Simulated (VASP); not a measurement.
Al15CoN16 (a cell with a defect):

```
Co Al N
1.0
     6.22000    0.00000    0.00000
    -3.11000    5.38668    0.00000
     0.00000    0.00000    9.96000
Co Al N
1 15 16
Direct
  0.33473 0.16775 0.00203
  0.33387 0.16703 0.49921
  0.33727 0.66882 0.00253
  0.33447 0.66716 0.50042
  0.83308 0.16535 0.00233
  0.83376 0.16680 0.50049
  0.83356 0.66897 0.00226
  0.83425 0.66740 0.50046
  0.16665 0.33395 0.25140
  0.16725 0.33445 0.74889
  0.16711 0.83347 0.25133
  0.16762 0.83453 0.74883
  0.66704 0.33409 0.25140
  0.66737 0.33457 0.74864
  0.66739 0.83400 0.25155
  0.66731 0.83439 0.75021
  0.33328 0.16704 0.19859
  0.33399 0.16783 0.69048
  0.33422 0.66729 0.19244
  0.33498 0.66819 0.69065
  0.83348 0.16726 0.19230
  0.83343 0.16678 0.69075
  0.83391 0.66734 0.19225
  0.83380 0.66840 0.69069
  0.16668 0.33417 0.44219
  0.16388 0.33821 0.93942
  0.16715 0.83276 0.44213
  0.16441 0.82664 0.93934
  0.66817 0.33430 0.44225
  0.67574 0.33843 0.93904
  0.66756 0.83380 0.44154
  0.66807 0.83439 0.94156
```

Base run:

* Program: VASP 6.6.1
* Functional: PBEsol
* Potentials or basis: VASP PAW PBE potentials, release 64 (Co, Al, N)
* Cutoff: 450 eV
* k mesh: 4 × 4 × 2
* Occupations: gaussian, width 0.03 eV
* Spin: collinear spin, ferromagnetic start
* Fixed moment: 2 μB
* Hubbard terms: Co d U = 4 eV

Its results: net moment 2.00 μB per cell; site moments Co +2.17; Al +0.00; N -0.02, +0.00, -0.00, -0.07 μB; largest force 0.109 eV/Å.

Problem. The run is repeated on the same cell with these changes: k mesh from 4 × 4 × 2 to 3 × 3 × 2; fixed moment from 2 μB to none. What comes out?

Solution. Net moment 4.00 μB per cell; site moments Co +2.93; Al +0.00, +0.01; N +0.12, +0.01, -0.00, +0.16, +0.15, +0.00 μB; largest force 0.528 eV/Å.

Caveats: the PAW data sets were made with another functional, which shifts forces and pressure a little; the total moment is fixed, so each spin has its own Fermi level (some runs).

Timing: of two timed runs behind this (PBEsol+U single point; inputs of 32 atoms), the shorter took 7.8 min of wall time and the longer 12 min, on 4 MPI ranks of Intel Xeon Platinum 8488C (Sapphire Rapids). Launch command: `mpirun -np 4 vasp_std > vasp.out`. The hosts were shared with other jobs.
